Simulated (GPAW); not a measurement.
The system is SbAs.

```
Sb As
1.0
     2.03271    1.17359    3.71659
    -2.03271    1.17359    3.71659
     0.00000   -2.34718    3.71659
Sb As
1 1
Direct
  0.77090 0.77090 0.77090
  0.22910 0.22910 0.22910
```

The cell is a database's computed one.

Base run:

- Program: GPAW 26.7.0
- Functional: LDA
- Potentials or basis: the program's PAW data sets (release 1.2.1) made for this functional
- Cutoff: 450 eV
- Basis: pw
- k mesh: 6 × 6 × 6
- Occupations: fermi-dirac, width 0.05 eV
- Spin: no spin polarisation

Its results: band gap on the k mesh none (metal or under the smearing width); pressure -4.3 GPa; largest force 0.058 eV/Å.

Question: The run is repeated on the same cell with these changes: functional from LDA to PBEsol; potentials or basis from the program's PAW data sets (release 1.2.1) made for this functional to PAW data sets generated in the run's folder for this functional. What comes out?

Answer: Band gap on the k mesh none (metal or under the smearing width); pressure -2.9 GPa; largest force 0.048 eV/Å.

Caveats: the cutoff is short for stress and forces, so pressures can be off by a GPa or more.

Wall times with 2 atoms in the input: LDA single point, 7.9 s on one thread of Intel Xeon 6975P-C (Granite Rapids); PBEsol single point, 21 s on one thread of Intel Xeon Platinum 8259CL (Skylake/Cascade Lake). This isn't a like-for-like benchmark. The hosts were shared, so the times are rough.
